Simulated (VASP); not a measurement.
# LiTaO3 (R3c) in VASP: notebook

One crystal, LiTaO3, is run at these levels: PBEsol; tasks: single point.

All numbers are computed with VASP 6.6.1; they aren't measurements. Logs are shortened: lines on timing, memory, paths and dates and some standing lists are left out, and cuts for length are marked.

## Step 1: Starting point

The structure is trigonal, space group R3c (No. 161). The conventional cell has a = 5.140 Å, b = 5.140 Å, c = 13.772 Å, α = 90.00°, β = 90.00°, γ = 120.00°. Around Li (site symmetry 3) lie 6 O at 2.03 to 2.28 Å. Ta (site symmetry 3) has 6 O at 1.92 to 2.06 Å as nearest neighbours. O (site symmetry 1) has 2 Ta at 1.92 to 2.06 Å and 1 Li at 2.03 Å as nearest neighbours.

## Step 2: Single point, PBEsol

INCAR reads:

```
  PREC = Accurate
  ENCUT = 520
  EDIFF = 1E-6
  ISMEAR = 0
  SIGMA = 0.5
  LREAL = False
  LASPH = True
  NELM = 80
  ALGO = Fast
  ISIF = 2
  LWAVE = False
  LCHARG = False
  GGA = PS
  NBANDS = 43
```

KPOINTS reads:

```
Automatic mesh
0
Gamma
  6 6 6
```

POSCAR reads:

```
LiTaO3
1.0
    2.5700900000      1.4838400000      4.5907200000
   -2.5700900000      1.4838400000      4.5907200000
    0.0000000000     -2.9676800000      4.5907200000
Li Ta O
2 2 6
Direct
    0.7173400000      0.7173400000      0.7173400000
    0.2173400000      0.2173400000      0.2173400000
    0.0006800000      0.0006800000      0.0006800000
    0.5006800000      0.5006800000      0.5006800000
    0.2743400000      0.6338600000      0.8826800000
    0.6338600000      0.8826800000      0.2743400000
    0.8826800000      0.2743400000      0.6338600000
    0.3826800000      0.1338600000      0.7743400000
    0.7743400000      0.3826800000      0.1338600000
    0.1338600000      0.7743400000      0.3826800000
```

Potentials or basis: VASP PAW PBE potentials, release 64 (Li_sv, Ta_pv, O).

Launch:

```sh
cat potpaw_PBE.64/Li_sv/POTCAR potpaw_PBE.64/Ta_pv/POTCAR potpaw_PBE.64/O/POTCAR > POTCAR
mpirun -np 1 vasp_std > vasp.out
```

OUTCAR:

```text
PREC = Accurate
   ENCUT = 520
   EDIFF = 1E-6
   ISMEAR = 0
   LREAL = False
   LASPH = True
   NELM = 80
   ISIF = 2
   GGA = PS

 ion  position               nearest neighbor table
   1  0.717  0.717  0.717-  10 2.03   9 2.03   8 2.03   6 2.28   5 2.28   7 2.28   4 2.98   3 3.05
                             3 3.05   3 3.05
   2  0.217  0.217  0.217-   5 2.03   7 2.03   6 2.03   8 2.28  10 2.28   9 2.28   3 2.98   4 3.05
                             4 3.05   4 3.05
   3  0.001  0.001  0.001-   6 1.92   7 1.92   5 1.92   8 2.06  10 2.06   9 2.06   2 2.98   1 3.05
                             1 3.05   1 3.05
   4  0.501  0.501  0.501-   8 1.92   9 1.92  10 1.92   6 2.06   5 2.06   7 2.06   1 2.98   2 3.05
                             2 3.05   2 3.05
   5  0.274  0.634  0.883-   3 1.92   2 2.03   4 2.06   1 2.28
   6  0.634  0.883  0.274-   3 1.92   2 2.03   4 2.06   1 2.28
   7  0.883  0.274  0.634-   3 1.92   2 2.03   4 2.06   1 2.28
   8  0.383  0.134  0.774-   4 1.92   1 2.03   3 2.06   2 2.28
   9  0.774  0.383  0.134-   4 1.92   1 2.03   3 2.06   2 2.28
  10  0.134  0.774  0.383-   4 1.92   1 2.03   3 2.06   2 2.28

  LATTYP: Found a trigonal (rhomboedric) cell.
 ALAT       =     5.4664297189
 COS(alpha) =     0.5579014183

  Lattice vectors:

 A1 = (   2.5700900000,   1.4838400000,   4.5907200000)
 A2 = (  -2.5700900000,   1.4838400000,   4.5907200000)
 A3 = (   0.0000000000,  -2.9676800000,   4.5907200000)

Analysis of symmetry for initial positions (statically):
=====================================================================
 Subroutine PRICEL returns:
 Original cell was already a primitive cell.

 Routine SETGRP: Setting up the symmetry group for a
 trigonal (rhombohedral) supercell.

 Subroutine GETGRP returns: Found  6 space group operations
 (whereof  3 operations were pure point group operations)
 out of a pool of 12 trial point group operations.

The static configuration has the point symmetry C_3 .
 The point group associated with its full space group is C_3v.

Analysis of symmetry for dynamics (positions and initial velocities):
=====================================================================
 Subroutine PRICEL returns:
 Original cell was already a primitive cell.

 Routine SETGRP: Setting up the symmetry group for a
 trigonal (rhombohedral) supercell.

 Subroutine GETGRP returns: Found  6 space group operations
 (whereof  3 operations were pure point group operations)
 out of a pool of 12 trial point group operations.

The dynamic configuration has the point symmetry C_3 .
 The point group associated with its full space group is C_3v.

 Subroutine INISYM returns: Found  6 space group operations
 (whereof  3 operations are pure point group operations),
 and found     1 'primitive' translations

----------------------------------------------------------------------------------------

                                     Primitive cell

  volume of cell :     105.0431

  direct lattice vectors                    reciprocal lattice vectors
     2.570090000  1.483840000  4.590720000     0.194545716  0.112321185  0.072610251
    -2.570090000  1.483840000  4.590720000    -0.194545716  0.112321185  0.072610251
     0.000000000 -2.967680000  4.590720000     0.000000000 -0.224642369  0.072610251

  length of vectors
     5.466429719  5.466429719  5.466427965     0.236085436  0.236085436  0.236085668

  position of ions in fractional coordinates (direct lattice)
     0.717340000  0.717340000  0.717340000
     0.217340000  0.217340000  0.217340000
     0.000680000  0.000680000  0.000680000
     0.500680000  0.500680000  0.500680000
     0.274340000  0.633860000  0.882680000
     0.633860000  0.882680000  0.274340000
     0.882680000  0.274340000  0.633860000
     0.382680000  0.133860000  0.774340000
     0.774340000  0.382680000  0.133860000
     0.133860000  0.774340000  0.382680000

  ion indices of the primitive-cell ions
   primitive index   ion index
                 1           1
                 2           2
                 3           3
                 4           4
                 5           5
                 6           6
                 7           7
                 8           8
                 9           9
                10          10

----------------------------------------------------------------------------------------

 KPOINTS: Automatic mesh

Automatic generation of k-mesh.
 Grid dimensions read from file:
 generate k-points for:    6    6    6

 Generating k-lattice:

  Cartesian coordinates                     Fractional coordinates (reciprocal lattice)
     0.032424286  0.018720197  0.012101709     0.166666667  0.000000000  0.000000000
    -0.032424286  0.018720197  0.012101709     0.000000000  0.166666667  0.000000000
     0.000000000 -0.037440395  0.012101709     0.000000000  0.000000000  0.166666667

  Length of vectors
     0.039347573  0.039347573  0.039347611

  Shift w.r.t. Gamma in fractional coordinates (k-lattice)
     0.000000000  0.000000000  0.000000000

 Subroutine IBZKPT returns following result:
 ===========================================

 Found     32 irreducible k-points:

 Following reciprocal coordinates:
            Coordinates               Weight
  0.000000  0.000000  0.000000      1.000000
  0.166667  0.000000 -0.000000      6.000000
  0.333333 -0.000000  0.000000      6.000000
  0.500000 -0.000000  0.000000      3.000000
  0.166667  0.166667  0.000000      6.000000
  0.333333  0.166667  0.000000     12.000000
[... 16 lines left out ...]
  0.500000  0.500000  0.166667      6.000000
 -0.333333  0.500000  0.166667     12.000000
 [... further k-points ...]
   k-points           NKPTS =     32   k-points in BZ     NKDIM =     32   number of bands    NBANDS=     43
   number of dos      NEDOS =    301   number of ions     NIONS =     10
   total plane-waves  NPLWV =  74088
   dimension x,y,z NGX =    42 NGY =   42 NGZ =   42
   dimension x,y,z NGXF=    84 NGYF=   84 NGZF=   84
   ions per type =               2   2   6
   NGX,Y,Z   is equivalent  to a cutoff of  12.77, 12.77, 12.77 a.u.
   NGXF,Y,Z  is equivalent  to a cutoff of  25.55, 25.55, 25.55 a.u.
 SYSTEM =  unknown system
   PREC   = accura    normal or accurate (medium, high low for compatibility)
   ISTART =      0    job   : 0-new  1-cont  2-samecut
   ICHARG =      2    charge: 1-file 2-atom 10-const
   ISPIN  =      1    spin polarized calculation?
   LNONCOLLINEAR =      F non collinear calculations
   LSORBIT =      F    spin-orbit coupling
   LASPH  =      T    aspherical Exc in radial PAW
   ENCUT  =  520.0 eV  38.22 Ry    6.18 a.u.  10.16 10.16 10.16*2*pi/ulx,y,z
   NELM   =     80;   NELMIN=  2; NELMDL= -5     # of ELM steps
   EDIFF  = 0.1E-05   stopping-criterion for ELM
   LREAL  =      F    real-space projection
   EDIFFG = 0.1E-04   stopping-criterion for IOM
   NSW    =      0    number of steps for IOM
   IBRION =     -1    ionic relax: 0-MD 1-quasi-New 2-CG
   NFREE  =      0    steps in history (QN), initial steepest desc. (CG)
   ISIF   =      2    stress and relaxation
   ISYM   =      2    0-nonsym 1-usesym 2-fastsym
   POTIM  = 0.5000    time-step for ionic-motion
   TEBEG  =    0.0;   TEEND  =   0.0 temperature during run
   PSTRESS=    0.0 pullay stress
   NELECT =      64.0000    total number of electrons
   NUPDOWN=      -1.0000    fix difference up-down
   EMIN   =  10.00;   EMAX   =-10.00  energy-range for DOS
   EFERMI =   0.00;   METHOD = LEGACY
   ISMEAR =     0;   SIGMA  =   0.50  broadening in eV -4-tet -1-fermi 0-gaus
   EFERMI_NEDOS =   21; number of points for ismear=-14 and -15
   IALGO  =     68    algorithm
   IMIX   =      4    mixing-type and parameters
     AMIX     =   0.40;   BMIX     =  1.00
     AMIX_MAG =   1.60;   BMIX_MAG =  1.00
  volume/ion in A,a.u.               =      10.50        70.89
  Fermi-wavevector in a.u.,A,eV,Ry     =   1.387860  2.622675 26.206936  1.926155
  Thomas-Fermi vector in A             =   2.512041
   LORBIT       =      0    0 simple, 1 ext, 2 COOP (PROOUT), +10 PAW based schemes
   GGA     = PS    functional components
   LHFCALC =     F    Hartree Fock is set to
   AEXX    =    0.0000 exact exchange contribution
   IVDW    =     0    specifies the selected vdW correction
   LEPSILON=     F    determine dielectric tensor
   LRPA    =     F    only Hartree local field effects (RPA)
 non-spin polarized calculation
 RMM-DIIS sequential band-by-band and
 Gauss-broadening in eV      SIGMA  =   0.50
  energy-cutoff  :      520.00
  volume of cell :      105.04
 maximum number of plane-waves:      2852
 NGX is ok and might be reduce to    42
   NGX = 21   NGY = 21   NGZ = 21

 number of electron      64.0000003 magnetization

 Free energy of the ion-electron system (eV)
  ---------------------------------------------------
  ext. energy  EPLUGINS =         0.00000000
  ---------------------------------------------------
  free energy    TOTEN  =       -87.78499356 eV

  energy without entropy =      -87.78499350  energy(sigma->0) =      -87.78499353

 E-fermi :   3.5673     XC(G=0): -11.1409

 val. band max:        1.6775899939   @ k =   0.1667   0.1667   0.1667
 cond. band min:       5.3841998306   @ k =   0.0000   0.0000   0.0000
 fundamental gap:      3.7066098367
 Fermi energy:         3.5673265041

 k-point     1 :       0.0000    0.0000    0.0000
  band No.  band energies     occupation
      1     -40.2130      2.00000
      2     -40.2100      2.00000
      3     -31.9501      2.00000
      4     -31.9501      2.00000
      5     -31.9227      2.00000
      6     -31.8333      2.00000
[... 35 lines left out ...]
     42      11.9826      0.00000
     43      13.5566      0.00000
[... 1017 lines left out ...]
      3     -31.9559      2.00000
      4     -31.9534      2.00000
      5     -31.9142      2.00000
      6     -31.8512      2.00000
[... 35 lines left out ...]
     42      11.8279      0.00000
     43      12.6803      0.00000

 [... further k-points ...]

------------------------ aborting loop because EDIFF is reached ----------------------------------------

  FORCE on cell =-STRESS in cart. coord.  units (eV):
  Direction    XX          YY          ZZ          XY          YZ          ZX
  --------------------------------------------------------------------------------------
  -------------------------------------------------------------------------------------
  Total        0.1841548      0.1841543      0.1730258      0.0000000     -0.0000000      0.0000000
  in kB        2.8088352      2.8088271      2.6390891      0.0000000     -0.0000000      0.0000000
  external PRESSURE =       2.7522505 kB  Pullay stress =       0.0000000 kB

 VOLUME and BASIS-vectors are now :
 -----------------------------------------------------------------------------
  energy-cutoff  :      520.00
  volume of cell :      105.04
      direct lattice vectors                 reciprocal lattice vectors
     2.570090000  1.483840000  4.590720000     0.194545716  0.112321185  0.072610251
    -2.570090000  1.483840000  4.590720000    -0.194545716  0.112321185  0.072610251
     0.000000000 -2.967680000  4.590720000     0.000000000 -0.224642369  0.072610251

 POSITION                                       TOTAL-FORCE (eV/Angst)
 -----------------------------------------------------------------------------------
      0.00000      0.00000      9.87932        -0.000000     -0.000000     -0.002887
      0.00000      0.00000      2.99324        -0.000000     -0.000000     -0.002887
      0.00000      0.00000      0.00937        -0.000000     -0.000000      0.000037
      0.00000      0.00000      6.89545        -0.000000     -0.000000      0.000037
     -0.92400     -1.27189      8.22143        -0.001873     -0.000768      0.000950
     -0.63949      1.43615      8.22143         0.000272      0.002006      0.000950
      1.56349     -0.16426      8.22143         0.001602     -0.001239      0.000950
      0.63949     -1.53153      5.92607        -0.000272      0.002006      0.000950
      1.00660      1.31958      5.92607        -0.001602     -0.001239      0.000950
     -1.64609      0.21195      5.92607         0.001873     -0.000768      0.000950
 -----------------------------------------------------------------------------------
    total drift:                               -0.000000     -0.000065     -0.001533

  FREE ENERGIE OF THE ION-ELECTRON SYSTEM (eV)
  ---------------------------------------------------
  free  energy   TOTEN  =       -87.7849935648 eV

  energy  without entropy=      -87.7849935037  energy(sigma->0) =      -87.78499353
```

Run time: 3.7 min. Hardware: 1 thread of Intel Xeon 6975P-C (Granite Rapids), shared host; peak memory 0.32 GiB.

Results:

```
Free energy            : -87.7850 eV
Band gap on the k mesh : 3.71 eV, indirect (least direct gap 3.73 eV)
```

Forces on the atoms (eV/Å):
```
Li   0.000  0.000 -0.003
Li   0.000  0.000 -0.003
Ta   0.000  0.000  0.000
Ta   0.000  0.000  0.000
O   -0.002 -0.001  0.001
O    0.000  0.002  0.001
O    0.002 -0.001  0.001
O    0.000  0.002  0.001
O   -0.002 -0.001  0.001
O    0.002 -0.001  0.001
```

Caveat: the cutoff is under 1.25 times the usual one of these potentials, so pressure, stress and relaxed cells hold a basis-set (Pulay) error; the PAW data sets were made with another functional, which shifts forces and pressure a little; spin-orbit coupling is left out, which moves the levels of the heavy elements. A hybrid or GW would open this gap; PBEsol tends to underestimate it.

## Step 3: Single point, PBEsol

INCAR: that of step 2 with these lines changed.

```diff
@@ -1,6 +1,6 @@
   PREC = Accurate
-  ENCUT = 520
+  ENCUT = 900
   EDIFF = 1E-6
   ISMEAR = 0
-  SIGMA = 0.5
+  SIGMA = 0.02
   LREAL = False
```

KPOINTS is that of step 2.

POSCAR is that of step 2.

Potentials or basis: VASP PAW PBE potentials, release 64 (Li_sv, Ta_pv, O_h).

Launch:

```sh
cat potpaw_PBE.64/Li_sv/POTCAR potpaw_PBE.64/Ta_pv/POTCAR potpaw_PBE.64/O_h/POTCAR > POTCAR
mpirun -np 1 vasp_std > vasp.out
```

It took 11 min on 1 thread of Intel Xeon 6975P-C (Granite Rapids), shared host; peak memory 0.56 GiB.

It converged, with:

| Property | Result |
| --- | --- |
| Free energy | -87.8449 eV |
| Pressure | -0.3 GPa |
| Largest force | 0.031 eV/Å |
| Band gap on the k mesh | 3.71 eV, indirect (least direct gap 3.74 eV) |

Forces on the atoms (eV/Å):
```
Li   0.000  0.000 -0.004
Li   0.000  0.000 -0.004
Ta   0.000  0.000 -0.031
Ta   0.000  0.000 -0.031
O   -0.011 -0.008  0.011
O   -0.002  0.014  0.011
O    0.013 -0.006  0.011
O    0.002  0.014  0.011
O   -0.013 -0.006  0.011
O    0.011 -0.008  0.011
```

Levels at points of the mesh, in eV from the valence-band top:
| k point | band 29 | band 30 | band 31 | band 32 | band 33 | band 34 | band 35 | band 36 |
| --- | --- | --- | --- | --- | --- | --- | --- | --- |
| (0.00, 0.00, 0.00) | -0.47 | -0.31 | -0.02 | -0.02 | 3.71 | 3.71 | 4.04 | 5.81 |
| (0.50, 0.00, 0.00) | -0.34 | -0.34 | -0.25 | -0.25 | 4.59 | 4.59 | 5.25 | 5.25 |
| (0.50, 0.50, 0.00) | -0.89 | -0.53 | -0.42 | -0.27 | 3.76 | 4.44 | 5.03 | 5.17 |
| (0.50, 0.50, 0.50) | -0.30 | -0.30 | -0.30 | -0.30 | 5.16 | 5.16 | 5.45 | 5.45 |

Caveat: the cutoff is under 1.25 times the usual one of these potentials, so pressure, stress and relaxed cells hold a basis-set (Pulay) error; the PAW data sets were made with another functional, which shifts forces and pressure a little; spin-orbit coupling is left out, which moves the levels of the heavy elements.
